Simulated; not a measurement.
**GaSe under changes of volume**

One of the cells (26.845 Å³/atom); the others are scaled copies at fixed shape and fractional positions:

```
Se Ga
1.0
     1.88709    1.08951    8.70470
    -1.88709    1.08951    8.70470
     0.00000   -2.17902    8.70470
Se Ga
2 2
Direct
  0.57597 0.57597 0.57597
  0.75767 0.75767 0.75767
  0.95354 0.95354 0.95354
  0.04681 0.04681 0.04681
```

Measurements of this composition are mostly on another form, of space group No. 187.

```yaml
Program: an electronic-structure code
Functional: LDA
Potentials_or_basis: all-electron LAPW, scalar-relativistic
Cutoff: 302 eV (chosen from the basis error)
Basis_error_allowed: 0.002 eV/atom
k_mesh: 8 × 8 × 8
Occupations: fermi-dirac, width 0.05 eV
Spin: no spin polarisation
```

| volume (Å³/atom) | energy over the lowest point (meV/atom) | pressure (GPa) | gap on the mesh (eV) | largest force (eV/Å) |
| --- | --- | --- | --- | --- |
| 25.235 | ? | ? | ? | ? |
| 25.772 | 0.00 | -0.1 | 1.29 | 0.192 |
| 26.308 | 2.25 | -1.2 | 1.20 | 0.063 |
| 26.845 | 8.10 | -2.2 | 1.11 | 0.138 |
| 27.382 | 17.15 | -3.1 | 1.03 | 0.282 |
| 27.919 | 29.05 | -3.9 | 0.96 | 0.415 |
| 28.456 | 43.48 | -4.7 | 0.89 | 0.538 |

Task: What does the run at 25.235 Å³/atom give?

Result: Energy over the lowest point 1.79 meV/atom; pressure 1.2 GPa; gap on the mesh 1.39 eV; largest force 0.373 eV/Å.

Worked out: A Birch-Murnaghan fit of order 3 (a polynomial in V^(-2/3)) to the other rows has its minimum at 25.73 Å³/atom, just outside them, with B0 = V·E''(V) = 58 GPa and B' = 4.6 at fixed shape and positions, which overstates the stiffness. It gives 1.79 meV/atom at 25.235 Å³/atom, against the run's 1.79, and -dE/dV = 1.2 GPa, against 1.2. A straight line through the other rows of the gap, of slope -4.04 eV per unit of ln V (its deformation potential), extrapolates to 1.37 eV, against the run's 1.39.

Energies are extrapolated to zero smearing.

A mesh can miss the band edges. Spin-orbit coupling on Ga, Se is left out.

Cost: 7 timed runs behind this (LDA single point; inputs of 4 atoms) took 39 to 45 s of wall time each (median 42 s), on 2 threads of Intel Xeon 6975P-C (Granite Rapids). Launch command: `dft run input.yaml --threads 2 --pin off --max-ram 6144MiB --backend cpu --events-out ev --progress --plain --runs-dir out`. The hosts were shared, so the times are rough. The program was a development build.
